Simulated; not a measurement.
# MgPd: the change of pressure and energy less free atoms with volume scale

Periodic Kohn-Sham DFT of a crystal at fixed atoms, scaled to volume_scale times the given cell; pressure positive in compression, energy less spherical unpolarised free atoms, largest_vzz the field gradient of largest size among the nuclei. The results are calculated, by an electronic-structure code.

The cell before it is scaled or strained (space group Pm-3m, No. 221):
```
CELL_PARAMETERS angstrom
3.16000 0.00000 0.00000
0.00000 3.16000 0.00000
0.00000 0.00000 3.16000
ATOMIC_POSITIONS crystal
Mg 0.00000 0.00000 0.00000
Pd 0.50000 0.50000 0.50000
```

Settings of every row: method all-electron LAPW; functional PBE; relativity scalar; k mesh 10x10x10; filling fermi-dirac; smearing width 0.05 eV; basis error target 1 meV/atom; nucleus gaussian.

Atom start moment: 0 on all atoms.

```
row  volume scale  V (Å³/atom)  pressure (GPa)  energy less free atoms (eV/atom)
  1        0.9405       14.839           9.929                           -3.2936
  2          0.98       15.462           4.748                           -3.3218
  3             1       15.777               ?                                 ?
  4          1.02       16.093           0.525                           -3.3319
  5          1.06       16.724           -2.87                            -3.327
```

Question: what pressure and energy less free atoms should row 3 give?

Worked fit of pressure. Take u = (V_r/V)^(2/3) − 1 with V_r = 15.777 Å³ an atom, which is twice the finite (Eulerian) strain; such expansions in the strain, on which the Birch-Murnaghan equation of state is built, carry the rest volume and the bulk modulus. The shown rows have u = 0.04171, 0.01354, -0.01313, -0.03812. Least squares give pressure = 2.5234 + 158.65 × u + 451.96 × u² GPa; a straight line predicts inner rows, each left out in turn, worse (root mean square 0.46 against 0.015 GPa). The rows lie off it by 0.002, -0.006, 0.007, -0.002 (root mean square 0.0048 GPa). The pressure vanishes at u = -0.0167, or V = 16.18 Å³ an atom, and there the bulk modulus at fixed shape and fractions is B = −V dP/dV = (2/3)(1 + u) dP/du = 94.1 GPa. The withheld row has u = 0, so the fit gives 2.5234 + 158.65 × (0) + 451.96 × (0)² = 2.523 GPa.

The calculation gave 2.522 GPa. The fit lies 0.001 GPa (0.0078 % of the column's range) above it, one unit of the last digit.

Worked fit of energy less free atoms. Take u = (V_r/V)^(2/3) − 1 with V_r = 15.777 Å³ an atom, which is twice the finite (Eulerian) strain; such expansions in the strain, on which the Birch-Murnaghan equation of state is built, carry the rest volume and the bulk modulus. The shown rows have u = 0.04171, 0.01354, -0.01313, -0.03812. Least squares give energy less free atoms = −3.32893 + 0.3776 × u + 11.245 × u² eV/atom; a straight line predicts inner rows, each left out in turn, worse (root mean square 0.011 against 0.00011 eV/atom). All shown rows lie on it to the printed digit. Its lowest point lies at u = -0.0168, or V = 16.18 Å³ an atom, and the curvature there gives the bulk modulus at fixed shape and fractions, B = (4/9)(1 + u)² E″(u)/V = 95.7 GPa. The withheld row has u = 0, so the fit gives −3.32893 + 0.3776 × (0) + 11.245 × (0)² = -3.3289 eV/atom.

The calculation gave -3.3289 eV/atom. The fit meets it to the printed digit.

Run times: 5 timed runs behind this (inputs of 2 atoms) took 5.2 to 8.3 s of wall time each (median 6.5 s), on one thread (processor not recorded). The program was a development build.
